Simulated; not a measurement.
Theory: DFT PBE, scalar-relativistic, plane waves, PAW, and for the lanthanide a 4f-in-core norm-conserving potential. Settings: cutoff 690 eV, Γ-centred meshes spaced at most about 0.3 Å⁻¹, and about 0.25 Å⁻¹ or finer for metals (2π included), Gaussian smearing. No spin polarisation.

Temperature and zero-point effects are left out.

Two forms of TmMg were relaxed alike.

A.

Space group Pm-3m (No. 221). a = 3.736 Å, b = 3.736 Å, c = 3.736 Å, α = 90.00°, β = 90.00°, γ = 90.00°
```csv
atom,site,symmetry,x,y,z
Tm,1b,m-3m,0.5000,0.5000,0.5000
Mg,1a,m-3m,0.0000,0.0000,0.0000
```

B.

Space group R-3m:H (No. 166). a = 3.433 Å, b = 3.433 Å, c = 16.049 Å, α = 90.00°, β = 90.00°, γ = 120.00°
```tsv
atom	site	symmetry	x	y	z
Tm	3a	-3m	0.0000	0.0000	0.0000
Mg	3b	-3m	0.6667	0.3333	0.8333
```

Question: Which is lower in energy, and by how much?

Answer: A is lower, by 89 meV/atom. A has the caesium chloride type, space group Pm-3m (No. 221), 26.1 Å³/atom and no gap on its mesh; B has the CuPt (L1_1) type, space group R-3m (No. 166), 27.3 Å³/atom and no gap. Counting all near atoms (those within 1.25 times the shortest distance at each site; a plus sign parts nearer from farther groups), A has Tm 8+6, Mg 8+6 and B has Tm 12, Mg 12. The denser one is the lower, and pressure would at first widen the difference. In A, Tm has 8 Mg at 3.24 Å and 6 Tm at 3.74 Å; around Mg lie 8 Tm at 3.24 Å and 6 Mg at 3.74 Å. In B, around Tm lie 6 Mg at 3.33 Å and 6 Tm at 3.43 Å; Mg is surrounded by 6 Tm at 3.33 Å and 6 Mg at 3.43 Å. Origin: A, reached from a cell as deposited in COD, among other starts; B, invented.

Cells relaxed within their symmetry can be saddle points.

The lanthanide is trivalent by construction, without f bands, f moments or other valences.
